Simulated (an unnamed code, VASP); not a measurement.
# MoSe2 in VASP and in the unnamed code

The input INCAR:

```
PREC = Accurate
ENCUT = 520
EDIFF = 1E-6
ISMEAR = 0
SIGMA = 0.015
LREAL = F
LASPH = T
NELM = 60
ALGO = Normal
ISIF = 2
LWAVE = F
LCHARG = F
GGA = PE
```

Contents of KPOINTS:

```
regular mesh
0
Gamma
  9 9 2
```

Contents of POSCAR:

```
MoSe2
1.0
    3.2880000000      0.0000000000      0.0000000000
   -1.6440000000      2.8474915276      0.0000000000
    0.0000000000      0.0000000000     12.9000000000
Mo Se
2 4
Direct
    0.6666666667      0.3333333333      0.7500000000
    0.3333333333      0.6666666667      0.2500000000
    0.6666666667      0.3333333333      0.3750000000
    0.3333333333      0.6666666667      0.8750000000
    0.6666666667      0.3333333333      0.1250000000
    0.3333333333      0.6666666667      0.6250000000
```

The input input.yaml:

```yaml
crystal:
  lattice:
    - [3.288, 0.0, 0.0]
    - [-1.644, 2.8474915276, 0.0]
    - [0.0, 0.0, 12.9]
  atoms:
    - { symbol: Mo, position: [0.6666666667, 0.3333333333, 0.75] }
    - { symbol: Mo, position: [0.3333333333, 0.6666666667, 0.25] }
    - { symbol: Se, position: [0.6666666667, 0.3333333333, 0.375] }
    - { symbol: Se, position: [0.3333333333, 0.6666666667, 0.875] }
    - { symbol: Se, position: [0.6666666667, 0.3333333333, 0.125] }
    - { symbol: Se, position: [0.3333333333, 0.6666666667, 0.625] }
hamiltonian:
  xc: pbe
  pseudopotentials: { kind: paw }
kpoints:
  mp_grid: { grid: [9, 9, 2] }
scf:
  occupations: { method: gaussian, width: 0.015 }
output:
  forces: true
  stress: true
  eigenvalues: true
```

Alike in both runs: task single point; functional PBE; k mesh 9 × 9 × 2; occupations gaussian, width 0.015 eV; no spin polarisation.

```csv
,VASP,unnamed code
version,VASP 6.6.1,unnamed code
potentials or method,"VASP PAW PBE potentials, release 64 (Mo_sv, Se)",unnamed-code PAW
plane-wave cutoff (eV),520,420
valence electrons in the cell,52,92
```

|  | VASP | unnamed code | unnamed code less VASP |
| --- | --- | --- | --- |
| gap on the k mesh at the Fermi level (eV) | 0.88 | 0.89 | +0.008 |
| least direct gap on the mesh (eV) | 1.38 | 1.38 | 0.000 |
| pressure (GPa) | 8.3 | 8.0 | -0.29 |
| largest component of the traceless stress (GPa) | 3.68 | 3.62 | -0.066 |
| rms of the force components (eV/Å) | 0.540 | 0.520 | -0.0202 |

Atom by atom the forces differ by 0.020 eV/Å (rms over components). With one functional, cell and mesh, what is left measures potentials, basis and numerics. The two sets of potentials don't hold the same shells in valence.

Caveats: the cell's inner coordinates are idealised or old, which leaves forces on the atoms; this functional lacks dispersion, which binds the layers, so the pressure and a relaxed spacing across them are unreliable; an odd mesh through Γ misses points on the zone boundary, where band edges often lie (VASP); odd divisions of the mesh miss points on the zone boundary, where band edges often lie, so the gap on the mesh can be too wide (unnamed code). Expect the measured gap to be larger: semilocal functionals such as PBE lack the derivative discontinuity.

How long it took:

|  | VASP | unnamed code |
| --- | --- | --- |
| wall time | not given | 8.1 s |
| run on | 1 core | 2 threads |
| processor | AMD EPYC 9R45 (Zen 5) | Intel Xeon at 2.5 GHz (Skylake/Cascade Lake) |
| launch command | `mpirun -np 1 vasp_std > vasp.out` | `dft run input.yaml --threads 2 --pin off --max-ram 5632MiB --backend cpu --events-out ev --progress --plain --runs-dir out` |

Each run was timed once on a host shared with other jobs, which can slow it. A run may also have computed things that aren't shown. The unnamed code was a development build. These times show the scale of the cost.
